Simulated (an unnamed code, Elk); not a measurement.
**Na: Fourier components of the all-electron density**

```xyz
2
Lattice="3.7670 0.0000 0.0000 -1.8835 3.2623 0.0000 0.0000 0.0000 6.1540" Properties=species:S:1:pos:R:3 pbc="T T T"
Na    0.0000    2.1749    1.5385
Na    1.8835    1.0874    4.6155
```

Atoms are numbered in the order listed.

The cell is a measured one (Crystallography Open Database entry 9011000); the temperature and pressure of the measurement aren't taken into account, and nothing was relaxed.

These are results of Elk 11.2.3 with local patches, DFT, PBE, all-electron APW+lo, Dirac cores, scalar-relativistic bands, not measurements.

Sampling and basis: a Γ-centred 9×9×5 k mesh, Fermi–Dirac smearing of 0.0816 eV, R·Kmax = 8 on the mean sphere radius, lmax = 10, no spin polarisation; local orbitals for empty d or f shells were added to the species files; the unnamed code's LAPW agrees with Elk's plain run of this crystal in finding no gap (where the two part, Elk's levels and gaps are left out).

|F| is in electrons for the cell listed above (2 atoms), for atoms at rest (no thermal factor, no anomalous dispersion); h k l refer to that cell's reciprocal vectors, one member of each set of equal d and |F|.

Q: Which of the first 30 sets of reflections (by falling d) are absent or weaker than 0.005 e?

A: 0 0 1, 0 0 3, 2 -1 1, 1 -2 -3, 0 0 5, 3 -3 1, 1 1 5.

Q: List the first reflections with d and |F|.

A: 
| h k l | count | d (Å) | sin θ/λ (1/Å) | F modulus (e) |
| --- | --- | --- | --- | --- |
| 0 0 1 | 2 | 6.1540 | 0.081 | 0.00 |
| 1 -1 0 | 6 | 3.2623 | 0.153 | 8.93 |
| 0 0 2 | 2 | 3.0770 | 0.162 | 17.60 |
| 1 0 1 | 12 | 2.8824 | 0.173 | 14.99 |
| 0 1 -2 | 12 | 2.2384 | 0.223 | 7.97 |
| 0 0 3 | 2 | 2.0513 | 0.244 | 0.00 |
| 2 -1 0 | 6 | 1.8835 | 0.265 | 14.72 |
| 2 -1 1 | 12 | 1.8010 | 0.278 | 0.00 |
| 1 0 3 | 12 | 1.7366 | 0.288 | 12.18 |
| 2 0 0 | 6 | 1.6312 | 0.307 | 6.76 |
| 2 -1 2 | 12 | 1.6064 | 0.311 | 13.37 |
| 2 -2 -1 | 12 | 1.5767 | 0.317 | 11.43 |
| 0 0 4 | 2 | 1.5385 | 0.325 | 12.97 |
| 2 -2 2 | 12 | 1.4412 | 0.347 | 6.17 |
| 1 0 -4 | 12 | 1.3915 | 0.359 | 6.00 |
| 1 -2 -3 | 12 | 1.3874 | 0.360 | 0.00 |
| 2 -2 -3 | 12 | 1.2767 | 0.392 | 9.63 |
| 1 -3 0 | 12 | 1.2330 | 0.406 | 5.38 |
| 0 0 5 | 2 | 1.2308 | 0.406 | 0.00 |
| 2 -3 -1 | 24 | 1.2090 | 0.414 | 9.14 |
| 1 1 -4 | 12 | 1.1915 | 0.420 | 10.40 |
| 1 -1 5 | 12 | 1.1516 | 0.434 | 8.70 |
| 3 -1 -2 | 24 | 1.1446 | 0.437 | 4.99 |
| 0 2 4 | 12 | 1.1192 | 0.447 | 4.87 |
| 0 3 0 | 6 | 1.0874 | 0.460 | 9.45 |
| 3 -3 1 | 12 | 1.0708 | 0.467 | 0.00 |
| 2 1 -3 | 24 | 1.0568 | 0.473 | 7.92 |
| 1 1 5 | 12 | 1.0303 | 0.485 | 0.00 |
| 0 0 6 | 2 | 1.0257 | 0.487 | 8.84 |
| 3 0 2 | 12 | 1.0253 | 0.488 | 8.84 |

Q: What is F(000)?

A: The number of electrons in the cell, 22.

Wall times with 2 atoms in the input: unnamed code, 7 s on one thread (processor not recorded). Time covers all that its run computed. Some hosts were shared with other jobs. The unnamed code was a development build.
